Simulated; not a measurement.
**Choice of functional: NbRu**

```
CELL_PARAMETERS angstrom
3.18400 0.00000 0.00000
0.00000 3.18400 0.00000
0.00000 0.00000 3.18400
ATOMIC_POSITIONS crystal
Nb 0.00000 0.00000 0.00000
Ru 0.50000 0.50000 0.50000
```

Atom numbers follow the list: Nb1, Ru2.

The cell is COD entry 1523398, as deposited and not checked against the literature; nothing was relaxed.

Spin polarisation is left out, and whether a magnetic state lies lower isn't shown here.

One fixed cell is solved with several functionals by PAW with the default files, scalar-relativistically. A positive pressure means that the functional wants a larger cell.

The PAW files were made with PBE; their cores are remade for each functional.

Numerical set-up: a Γ-centred 10×10×10 k mesh, Fermi–Dirac smearing of 0.05 eV, cutoff 420 eV, no spin polarisation.

Cutoffs: PBE 420 eV, LDA 420 eV, PBEsol 420 eV, r²SCAN 500 eV.

(1) Order the settings by the pressure that they give at this fixed cell, lowest first.
A. PBE
B. LDA
C. PBEsol
D. r²SCAN

Answers

(1) B (-14.25 GPa), C (-9.72 GPa), D (-5.47 GPa), A (-2.16 GPa).

Cost: 4 timed runs behind this (inputs of 2 atoms) took 4.2 to 11 s of wall time each, on one thread (processor not recorded). The program was a development build.
